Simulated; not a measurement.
# Cs2InAgCl6: computed properties

Computed with DFT r2SCAN, scalar-relativistic, plane waves, PAW.

Cutoff 500 eV; k points 6×6×6 on the computed 10-atom cell (Γ-centred); Gaussian smearing, width 0.02 eV; no spin polarisation.

The structure is relaxed at this level of theory with its symmetry kept.

```
Cs In Ag Cl
1.0
     0.00000    5.25812    5.25812
     5.25812    0.00000    5.25812
     5.25812    5.25812    0.00000
Cs In Ag Cl
2 1 1 6
Direct
  0.25000 0.25000 0.25000
  0.75000 0.75000 0.75000
  0.00000 0.00000 0.00000
  0.50000 0.50000 0.50000
  0.75864 0.24136 0.24136
  0.24136 0.75864 0.24136
  0.24136 0.75864 0.75864
  0.75864 0.24136 0.75864
  0.24136 0.24136 0.75864
  0.75864 0.75864 0.24136
```

| Item | Value |
| --- | --- |
| Space group | Fm-3m (No. 225) |
| Volume per atom | 29.08 Å³ |
| Formation energy from the elements' standard states (uncorrected) | -1.686 eV/atom |
| Generalised Kohn–Sham band gap | 1.60 eV, direct at Γ |
| Löwdin character of the top 1 eV of the valence band | Cl 3p 48 %, Ag 4d 47 % |
| Löwdin character of the lowest 1 eV of the conduction band | In 5s 40 %, Ag 5s 26 %, Cl 3p 19 %, Cl 3s 9 % |
| Electron masses at the edge by Cartesian direction of the standard setting (m_e; degenerate bands sorted by energy; no spin-orbit coupling) | x: 0.30; y: 0.30; z: 0.30 |
| Hole masses at the edge by Cartesian direction of the standard setting (m_e; degenerate bands sorted by energy; no spin-orbit coupling) | x: over 30, 0.36; y: over 30, 0.36; z: over 30, 0.36 |
| Bulk modulus | 30 GPa |
| Its pressure derivative | 5.8 |
| Electronic dielectric constant xx, yy, zz of the standard setting (independent particles) | 3.6, 3.6, 3.6 |
| Bader charges (e) | Cs (2 in the cell) 0.89, In (1 in the cell) 1.72, Ag (1 in the cell) 0.68, Cl (6 in the cell) -0.70 |

Spin-orbit coupling is left out, which matters for the bands of heavy elements.

Cost: 12 runs of about 14 core-minutes in all, on AMD EPYC 9R45 (Zen 5) (shared hosts).